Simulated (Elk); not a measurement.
**InP under changes of volume**

One of the cells (25.728 Å³/atom); the others are scaled copies at fixed shape and fractional positions:

```
In P
1.0
     4.16811    0.00000    0.00000
    -2.08406    3.60969    0.00000
     0.00000    0.00000    6.83999
In P
2 2
Direct
  0.33333 0.66667 0.00020
  0.66667 0.33333 0.50020
  0.33333 0.66667 0.37480
  0.66667 0.33333 0.87480
```

Measurements of this composition are mostly on another form, of space group No. 216.

```yaml
Program: Elk 11.2.3 (patched build)
Functional: PBEsol
Potentials_or_basis: APW+lo converged
rgkmax: 10
k_mesh: 7 × 7 × 4
Occupations: fermi-dirac, width 0.05 eV
Spin: no spin polarisation
```

```csv
volume (Å³/atom),energy over the lowest point (meV/atom),gap on the mesh (eV),largest force (eV/Å)
24.184,12.64,0.90,0.013
24.699,3.78,0.78,0.007
25.213,0.00,0.67,0.002
25.728,0.72,0.56,0.003
26.242,5.46,0.45,0.007
26.757,13.80,0.34,0.011
27.272,?,?,?
```

Problem. What does the run at 27.272 Å³/atom give?

Solution. Energy over the lowest point 25.33 meV/atom; gap on the mesh 0.24 eV; largest force 0.014 eV/Å.

Worked out: A Birch-Murnaghan fit of order 3 (a polynomial in V^(-2/3)) to the other rows has its minimum at 25.38 Å³/atom with B0 = V·E''(V) = 67 GPa and B' = 4.7 at fixed shape and positions, which overstates the stiffness. It gives 25.34 meV/atom at 27.272 Å³/atom, against the run's 25.33. A straight line through the other rows of the gap, of slope -5.51 eV per unit of ln V (its deformation potential), extrapolates to 0.24 eV, against the run's 0.24.

Energies are extrapolated to zero smearing.

Caveats: spin-orbit coupling is left out, which moves the levels of the heavy elements; forces at this basis size can be off by some per cent; some core charge leaks from the spheres; an odd mesh through Γ misses points on the zone boundary, where band edges often lie (some runs).

Timing: 7 timed runs behind this (PBEsol equation of state; inputs of 4 atoms) took 9.7 to 13 min of wall time each (median 10 min), on 8 threads of Intel Xeon at 2.5 GHz (Skylake/Cascade Lake). Launch command: `OMP_NUM_THREADS=8 elk`. The hosts were shared with other jobs.
